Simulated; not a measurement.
# YCl: electrostatic potential with PBE

YCl, a slab with vacuum:

```
CELL_PARAMETERS angstrom
3.75230 0.00000 0.00000
-1.87615 3.24959 0.00000
0.00000 0.00000 30.32409
ATOMIC_POSITIONS crystal
Cl 0.00000 0.00000 0.24733
Y 0.33333 0.66667 0.30318
Y 0.66667 0.33333 0.39425
Cl 0.00000 0.00000 0.45011
Cl 0.66667 0.33333 0.54989
Y 0.00000 0.00000 0.60575
Y 0.33333 0.66667 0.69682
Cl 0.66667 0.33333 0.75267
```

The cell isn't the ideal one: the (0 0 1) slab of YCl, cut from the database cell, not relaxed.

```yaml
Program: an electronic-structure code
Task: electrostatic potential
Functional: PBE
Potentials_or_basis: built-in PAW
Cutoff: "420 eV (not typed: the program's choice for these potentials)"
k_mesh: 8 × 8 × 1
Occupations: fermi-dirac, width 0.05 eV
Spin: no spin polarisation
Boundary_along_the_surface_normal: dipole_correction
Miller: "[0, 0, 1]"
Bulk_formula: YCl
```

```
Largest force                   : 0.273 eV/Å
Band gap on the k mesh          : none (metal or under the smearing width)
Work function of the upper face : 4.52 eV
Work function of the lower face : 4.53 eV
Dipole across the slab          : 0.000 e·Å
```

Forces on the atoms (eV/Å):
```
Cl   0.000  0.000 -0.273
Y    0.000  0.000 -0.024
Y    0.000  0.000  0.030
Cl   0.000  0.000  0.154
Cl   0.000  0.000 -0.154
Y    0.000  0.000 -0.030
Y    0.000  0.000  0.024
Cl   0.000  0.000  0.273
```

Levels at points of the mesh, in eV from the Fermi level:
| k point | band 33 | band 34 | band 35 | band 36 | band 37 | band 38 | band 39 | band 40 |
| --- | --- | --- | --- | --- | --- | --- | --- | --- |
| (0.00, 0.00, 0.00) | -1.97 | -1.79 | -0.18 | -0.03 | 1.72 | 1.72 | 1.74 | 1.74 |
| (0.00, -0.50, 0.00) | -0.59 | -0.53 | -0.23 | -0.18 | -0.07 | -0.04 | 1.15 | 1.21 |

Wall time 7.5 s on 4 threads of Arm Neoverse V1, on a shared host, peak memory 0.73 GiB.
